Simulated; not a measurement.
Convergence of Al$_{2}$Ru with the k-point mesh

Computed with an electronic-structure code, DFT PBE, scalar-relativistic, plane waves, PAW.

```yaml
crystal:
  lattice:
    - [-1.58076, 1.59698, 4.25582]
    - [1.54638, -1.54672, 4.22454]
    - [1.56145, 1.52740, -4.23725]
  atoms:
    - { symbol: Al, position: [0.63676, 0.68697, 0.01611] }
    - { symbol: Al, position: [0.31209, 0.36472, 0.02644] }
    - { symbol: Ru, position: [0.00039, 0.99381, 0.02013] }
```

| Quantity | Value |
| --- | --- |
| plane-wave cutoff | 420 eV |
| occupation rule | Gaussian smearing, 0.1 eV |
| spin treatment | unpolarised |

The atoms are held and the k-point mesh is swept. Energies are extrapolated to zero smearing and count from the reference run, 10×10×12. The cell was strained and its atoms displaced at random, so that forces don't vanish. The meshes are Γ-centred. Pressure is positive in compression.

Times are rough; the reference took 23 s on 1 thread of Intel(R) Xeon(R) Processor @ 2.70GHz, on a shared host, peak memory 0.68 GiB.

Problem. One run gave ΔE = 571 meV/atom and P = 11.93 GPa. Which k-point mesh did it use, of 1×1×1, 2×2×4, 4×4×4, 4×4×6, 6×6×8?

Solution. 1×1×1. All runs:

| mesh | ΔE (meV/atom) | P (GPa) | largest change of a force component (eV/Å) | irreducible points | wall time (s) |
| --- | --- | --- | --- | --- | --- |
| 1×1×1 | 571 | 11.93 | 3.234 | 1 | 0.75 |
| 2×2×4 | 14.5 | 3.88 | 0.073 | 12 | 1 |
| 4×4×4 | 20.2 | 3.92 | 0.088 | 36 | 2 |
| 4×4×6 | 4.49 | 3.96 | 0.022 | 52 | 2.6 |
| 6×6×8 | 0.52 | 3.90 | 0.001 | 148 | 6.7 |
| 10×10×12 | 0.00 | 3.90 | 0.000 | 604 | 23 |